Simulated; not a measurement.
# CuPd (Cmmm): equation of state

Aim: energy against volume of CuPd in PBEsol, for its equilibrium volume and stiffness.

All numbers are computed with an electronic-structure code; they aren't measurements. Logs are shortened: lines on timing, memory, paths and dates and some standing lists are left out, and cuts for length are marked.

## Step 1: Starting point

Symmetry: Cmmm, No. 65, orthorhombic system. The conventional cell has a = 3.035 Å, b = 4.394 Å, c = 4.188 Å, α = 90.00°, β = 90.00°, γ = 90.00°. Pd (site symmetry mmm) is surrounded by 4 Cu at 2.59 Å and 4 Pd at 2.67 Å. Cu (site symmetry mmm) has 4 Pd at 2.59 Å and 4 Cu at 2.67 Å as nearest neighbours.

The cell comes from a database or a generator and needn't be the stable form of this composition.

## Step 2: Single point, PBEsol, 13.12 Å³/atom (volume scaled by 0.94)

Contents of input.yaml:

```yaml
crystal:
  lattice:
    - [1.4863524516, -2.1521212933, 0.0]
    - [1.4863524516, 2.1521212933, 0.0]
    - [0.0, 0.0, 4.1025056437]
  atoms:
    - { symbol: Pd, position: [0.5, 0.5, 0.5] }
    - { symbol: Cu, position: [0.0, 0.0, 0.0] }
hamiltonian:
  xc: pbesol
  pseudopotentials: { kind: paw }
kpoints:
  mp_grid: { grid: [11, 11, 7] }
scf:
  occupations: { method: fermi_dirac, width: 0.05 }
output:
  forces: true
  stress: true
  eigenvalues: true
```

Potentials or basis: built-in PAW.

On the command line:

```console
$ dft run input.yaml --threads 2 --pin off --max-ram 5632MiB --backend cpu --events-out ev --progress --plain --runs-dir out
```

Log:

```text
Warning: RAYON_NUM_THREADS=2 ignored (pool sized by the plan → 2); use --threads N
Engine: dft, x86_64-unknown-linux-gnu
Pseudopotentials: kind: paw
Pseudopotential: Pd, paw, valence charge 18, recommended cutoff 420 eV (normal), Pd.paw
Pseudopotential: Cu, paw, valence charge 19, recommended cutoff 420 eV (normal), Cu.paw
Functional definition: PBEsol
  exchange = pbesol_x
  correlation = pbesol_c
Crystal: 2 atoms, lattice volume = 26.246 Å³
Basis set: ecut = 420 eV, 503 PW (Γ), exchange–correlation on 36×36×60 points (8 copies of the dense FFT grid, shifted against one another)
Bands: 23, of which v1, the nominal top of the filled ones, is band 19 counted from 1 (18 counted from 0)
Symmetry: 8 space group operations
Space group: Cmmm (ITA 65), of the structure as read, at distance tolerance 3.0e-5 Å
k-points: 144 of 847
Non-local potential: Pd, projectors of the file, l = 0: 2, l = 1: 2, l = 2: 2, l = 3: 1
Non-local potential: Cu, projectors of the file, l = 0: 3, l = 1: 2, l = 2: 3, l = 3: 1
PAW form: soft (Blöchl's): semilocal exchange-correlation on the pseudo side does not see the compensation charge
PAW frozen core: Pd, regenerated for the run's functional, and the local potential with it (the file was generated under x = pbe(κ = 0.804, μ = 0.2195149727645171), c = pbe(β = 0.06672455060314922))
PAW frozen core: Cu, regenerated for the run's functional, and the local potential with it (the file was generated under x = pbe(κ = 0.804, μ = 0.2195149727645171), c = pbe(β = 0.06672455060314922))
PAW one-centre angular grid: Pd, 590 points (default); XC on 64 Gauss nodes
PAW one-centre angular grid: Cu, 590 points (default); XC on 64 Gauss nodes
Initial density: superposition of atomic densities (neutral atoms: chi_scale 0, normalization atom), corrected by the library's trained network
Initial wavefunctions: pseudopotential atomic-orbital guess
Functional: x = pbesol(κ = 0.804, μ = 0.12345679012345678), c = pbesol(β = 0.046)
SCF iter   1: F=—  HF=-13495.458727 eV  |F-HF|=—  |Δ(HF+E_count)|=         —  Δρ=1.35e-2  dr2=3.46e-2  ethr=1.77e-3  ⟨swp⟩=5.8  Hψ=13451  notcnv=0
preconditioner: auto → none  [metal: Δε(μ)=0.011 eV  Ē_g=10.682 eV  σ=0.050 eV  W_gap=0.06  n_scr=6 (ndim 8)  ℏωp=33.2 eV  f_vac=0.000  D(μ)=1.27/eV (n_scr^D=8)  sad-step TF]
SCF iter   2: F=—  HF=-13495.453138 eV  |F-HF|=—  |Δ(HF+E_count)|=   5.59e-3  Δρ=6.32e-3  dr2=1.49e-2  ethr=9.36e-5  ⟨swp⟩=2.3  Hψ=6266  notcnv=0  defer=30
SCF iter   3: F=—  HF=-13495.450739 eV  |F-HF|=—  |Δ(HF+E_count)|=   2.40e-3  Δρ=1.27e-3  dr2=4.90e-4  ethr=4.04e-5  ⟨swp⟩=2.0  Hψ=4031  notcnv=0  defer=30
SCF iter   4: F=—  HF=-13495.450640 eV  |F-HF|=—  |Δ(HF+E_count)|=   9.85e-5  Δρ=4.17e-4  dr2=4.15e-5  ethr=1.33e-6  ⟨swp⟩=1.6  Hψ=3542  notcnv=0  defer=30
SCF iter   5: F=—  HF=-13495.450639 eV  |F-HF|=—  |Δ(HF+E_count)|=   1.10e-6  Δρ=8.68e-5  dr2=6.34e-7  ethr=1.12e-7  ⟨swp⟩=2.3  Hψ=4639  notcnv=0  defer=30
SCF iter   6: F=-13495.450639 eV  HF=-13495.450639 eV  |F-HF|=2.89e-9  |Δ(HF+E_count)|=   1.30e-7  Δρ=1.60e-5  dr2=3.17e-8  ethr=2.70e-10  ⟨swp⟩=5.6  Hψ=14386  notcnv=0
SCF 1 converged in 6 iterations: F = -13495.450639 eV  dr2 = 3.17e-8
SCF converged after 6 iterations
Free energy (F): -13495.450639 eV
Harris-Foulkes:  -13495.450639 eV  (|F-HF|=2.89e-9)
Internal energy: -13495.440702 eV  (E = F + TS)
E sigma→0 (E₀):  -13495.445671 eV
Entropy (-TS):   -0.009937 eV (-4.969 meV/atom)
Fermi energy:    18.390219 eV
--- Per-component energies (eV) ---
  E_band       = -477.700712
  E_kinetic    = 815.348627
  E_local      = -5841.322656  (includes V_loc(G=0)·N_el)
  E_nonlocal   = 613.642322
  E_hartree    = 2522.710926
  E_xc         = -256.925395
  E_vxc        = -326.855298  (∫ρ·V_xc dr)
  E_paw        = -5313.846294  (= ΣΔE_a)
  E_vpaw       = -783.948684  (= ΣTr[D̂ρ^β])
  E_aug_tail   = 0.000449  (compensation charges beyond the density's cutoff)
  E_ewald      = -6035.557408
  E_core_change = 0.508726  (= ΣΔE_core)
  E_smearing   = -0.009937  (= −TS)
  E_closure    = 0.000000  (closes the sum)
  Σ components = -13495.450639   (vs F -13495.450639, Δ=0.00e0)
--- Forces (eV/Å), atoms counted from 1 ---
  atom   1  Pd     0.00000000     0.00000000     0.00000000
  atom   2  Cu     0.00000000     0.00000000     0.00000000
  max |Σ_I F_I| component: 2.52e-29 eV/Å
--- Stress (GPa, compression-positive) ---
        1.557538       0.000000      -0.000000
        0.000000       0.841595       0.000000
       -0.000000       0.000000       1.928292
  P = ⅓ Tr σ = 1.4425 GPa (14.425 kbar)
--- Band table (eV; the first three rows and the last of 144) ---
  k-point 0: bands = ["-93.2013", "-65.6307", "-50.7475", "-50.7262", "-50.6790", "-31.3468", "-31.2397", "-31.1409", "10.2303", "13.2275", "14.4394", "15.5085", "15.7135", "15.9901", "16.8676", "16.8788", "17.3481", "17.6883", "18.4585", "19.3421", "25.6035", "34.0356", "35.3201"]
  k-point 1: bands = ["-93.2013", "-65.6307", "-50.7474", "-50.7262", "-50.6790", "-31.3475", "-31.2397", "-31.1409", "10.4422", "13.2438", "14.4720", "15.6237", "15.7334", "15.9496", "16.8189", "16.8748", "17.2796", "17.6792", "18.2764", "18.4714", "26.8016", "34.2693", "35.7300"]
  k-point 2: bands = ["-93.2013", "-65.6307", "-50.7471", "-50.7262", "-50.6790", "-31.3491", "-31.2399", "-31.1409", "11.0509", "13.2046", "14.5526", "15.7614", "15.8516", "15.9542", "16.6552", "16.8659", "16.9994", "17.1435", "17.6589", "17.8002", "29.3256", "34.9351", "36.8710"]
  k-point 143: bands = ["-93.1948", "-65.5600", "-50.7487", "-50.7397", "-50.7341", "-31.6092", "-31.4255", "-31.2761", "13.3424", "13.9192", "14.9653", "15.4328", "15.6803", "16.4558", "16.5171", "16.9895", "17.3341", "18.8943", "21.5867", "22.9329", "24.6976", "27.4972", "30.2971"]
```

It took 1.9 s on 2 threads of AMD EPYC 7R13 (Zen 3), shared host; peak memory 0.41 GiB.

What came out:

| Property | Result |
| --- | --- |
| Free energy | -13495.4506 eV |
| Pressure | 1.4 GPa |
| Band gap on the k mesh | none (metal or under the smearing width) |

Caveat: the PAW data sets come from PBE, with cores solved anew for the run's functional, which leaves a small shift of forces and pressure.

## Step 3: Single point, PBEsol, 13.40 Å³/atom (volume scaled by 0.96)

input.yaml: that of step 2 with these lines changed.

```diff
@@ -2,5 +2,5 @@
   lattice:
-    - [1.4863524516, -2.1521212933, 0.0]
-    - [1.4863524516, 2.1521212933, 0.0]
-    - [0.0, 0.0, 4.1025056437]
+    - [1.4968200672, -2.1672775764, 0.0]
+    - [1.4968200672, 2.1672775764, 0.0]
+    - [0.0, 0.0, 4.1313974804]
   atoms:
```

Potentials or basis: built-in PAW.

On the command line:

```console
$ dft run input.yaml --threads 2 --pin off --max-ram 5632MiB --backend cpu --events-out ev --progress --plain --runs-dir out
```

It took 2 s on 2 threads of AMD EPYC 7R13 (Zen 3), shared host; peak memory 0.41 GiB.

The run converged. Its results:

| Quantity | Value |
| --- | --- |
| Free energy | -13495.4490 eV |
| Pressure | -2.3 GPa |
| Band gap on the k mesh | none (metal or under the smearing width) |

Caveat: the PAW data sets come from PBE, with cores solved anew for the run's functional, which leaves a small shift of forces and pressure.

## Step 4: Single point, PBEsol, 13.68 Å³/atom (volume scaled by 0.98)

input.yaml: that of step 3 with these lines changed.

```diff
@@ -2,5 +2,5 @@
   lattice:
-    - [1.4968200672, -2.1672775764, 0.0]
-    - [1.4968200672, 2.1672775764, 0.0]
-    - [0.0, 0.0, 4.1313974804]
+    - [1.5071432905, -2.1822247906, 0.0]
+    - [1.5071432905, 2.1822247906, 0.0]
+    - [0.0, 0.0, 4.1598907772]
   atoms:
```

On the command line:

```console
$ dft run input.yaml --threads 2 --pin off --max-ram 5632MiB --backend cpu --events-out ev --progress --plain --runs-dir out
```

Run time: 2 s. Hardware: 2 threads of AMD EPYC 7R13 (Zen 3), shared host; peak memory 0.41 GiB.

It converged, with:

```yaml
Free_energy: -13495.4352 eV
Pressure: -5.6 GPa
Band_gap_on_the_k_mesh: none (metal or under the smearing width)
```

Caveat: the PAW data sets come from PBE, with cores solved anew for the run's functional, which leaves a small shift of forces and pressure.

## Step 5: Single point, PBEsol, 13.96 Å³/atom

input.yaml: that of step 4 with these lines changed.

```diff
@@ -2,5 +2,5 @@
   lattice:
-    - [1.5071432905, -2.1822247906, 0.0]
-    - [1.5071432905, 2.1822247906, 0.0]
-    - [0.0, 0.0, 4.1598907772]
+    - [1.517327, -2.19697, 0.0]
+    - [1.517327, 2.19697, 0.0]
+    - [0.0, 0.0, 4.187999]
   atoms:
@@ -19 +19,5 @@
   eigenvalues: true
+  write_density: true
+  write_potential: true
+  elf: true
+  volumetric_format: npy
```

On the command line:

```console
$ dft run input.yaml --threads 2 --pin off --max-ram 5632MiB --backend cpu --events-out ev --progress --plain --runs-dir out
```

Run time: 2.3 s. Hardware: 2 threads of AMD EPYC 7R13 (Zen 3), shared host; peak memory 0.42 GiB.

It converged, with:

```
Free energy            : -13495.4107 eV
Pressure               : -8.4 GPa
Band gap on the k mesh : none (metal or under the smearing width)
```

Caveat: the PAW data sets come from PBE, with cores solved anew for the run's functional, which leaves a small shift of forces and pressure.

## Step 6: Single point, PBEsol, 14.24 Å³/atom (volume scaled by 1.02)

Contents of input.yaml:

```yaml
crystal:
  lattice:
    - [1.527375816, -2.2115198942, 0.0]
    - [1.527375816, 2.2115198942, 0.0]
    - [0.0, 0.0, 4.215734901]
  atoms:
    - { symbol: Pd, position: [0.5, 0.5, 0.5] }
    - { symbol: Cu, position: [0.0, 0.0, 0.0] }
hamiltonian:
  xc: pbesol
  pseudopotentials: { kind: paw }
kpoints:
  mp_grid: { grid: [11, 11, 7] }
scf:
  occupations: { method: fermi_dirac, width: 0.05 }
output:
  forces: true
  stress: true
  eigenvalues: true
```

Potentials or basis: built-in PAW.

On the command line:

```console
$ dft run input.yaml --threads 2 --pin off --max-ram 5632MiB --backend cpu --events-out ev --progress --plain --runs-dir out
```

Run time: 2.2 s. Hardware: 2 threads of AMD EPYC 7R13 (Zen 3), shared host; peak memory 0.39 GiB.

It converged, with:

* Free energy: -13495.3769 eV
* Pressure: -10.9 GPa
* Band gap on the k mesh: none (metal or under the smearing width)

Caveat: the PAW data sets come from PBE, with cores solved anew for the run's functional, which leaves a small shift of forces and pressure.

## Step 7: Single point, PBEsol, 14.52 Å³/atom (volume scaled by 1.04)

input.yaml: that of step 6 with these lines changed.

```diff
@@ -2,5 +2,5 @@
   lattice:
-    - [1.527375816, -2.2115198942, 0.0]
-    - [1.527375816, 2.2115198942, 0.0]
-    - [0.0, 0.0, 4.215734901]
+    - [1.5372941187, -2.2258808154, 0.0]
+    - [1.5372941187, 2.2258808154, 0.0]
+    - [0.0, 0.0, 4.24311057]
   atoms:
```

On the command line:

```console
$ dft run input.yaml --threads 2 --pin off --max-ram 5632MiB --backend cpu --events-out ev --progress --plain --runs-dir out
```

Wall time 2.2 s (2 threads of AMD EPYC 7R13 (Zen 3), shared host); peak memory 0.4 GiB.

The run converged. Its results:

```
Free energy            : -13495.3349 eV
Pressure               : -13.1 GPa
Band gap on the k mesh : none (metal or under the smearing width)
```

Caveat: the PAW data sets come from PBE, with cores solved anew for the run's functional, which leaves a small shift of forces and pressure.

## Step 8: Single point, PBEsol, 14.80 Å³/atom (volume scaled by 1.06)

input.yaml: that of step 7 with these lines changed.

```diff
@@ -2,5 +2,5 @@
   lattice:
-    - [1.5372941187, -2.2258808154, 0.0]
-    - [1.5372941187, 2.2258808154, 0.0]
-    - [0.0, 0.0, 4.24311057]
+    - [1.547086065, -2.2400587825, 0.0]
+    - [1.547086065, 2.2400587825, 0.0]
+    - [0.0, 0.0, 4.2701374807]
   atoms:
@@ -19 +19,5 @@
   eigenvalues: true
+  write_density: true
+  write_potential: true
+  elf: true
+  volumetric_format: npy
```

On the command line:

```console
$ dft run input.yaml --threads 2 --pin off --max-ram 5632MiB --backend cpu --events-out ev --progress --plain --runs-dir out
```

Wall time 2.4 s (2 threads of AMD EPYC 7R13 (Zen 3), shared host); peak memory 0.43 GiB.

Results (log left out):

```yaml
Free_energy: -13495.2857 eV
Pressure: -15.0 GPa
Band_gap_on_the_k_mesh: none (metal or under the smearing width)
```

Caveat: the PAW data sets come from PBE, with cores solved anew for the run's functional, which leaves a small shift of forces and pressure.

## Step 9: Equation of state, PBEsol

Potentials or basis: built-in PAW.

No new run: the results of the series are fitted here.

What came out:

```
Equilibrium volume                        : 13.23 Å³/atom
Bulk modulus at fixed shape and positions : 180 GPa
Pressure derivative of the bulk modulus   : 5.2
```

Energy against volume, from the lowest point:
```csv
volume (Å³/atom),energy (meV/atom)
13.123,0.00
13.402,0.81
13.682,7.71
13.961,19.95
14.240,36.87
14.519,57.89
14.798,82.48
```

Caveat: the cell was scaled at fixed shape and fractional positions, which overstates the stiffness of a crystal with free parameters, most of all of layers and chains.
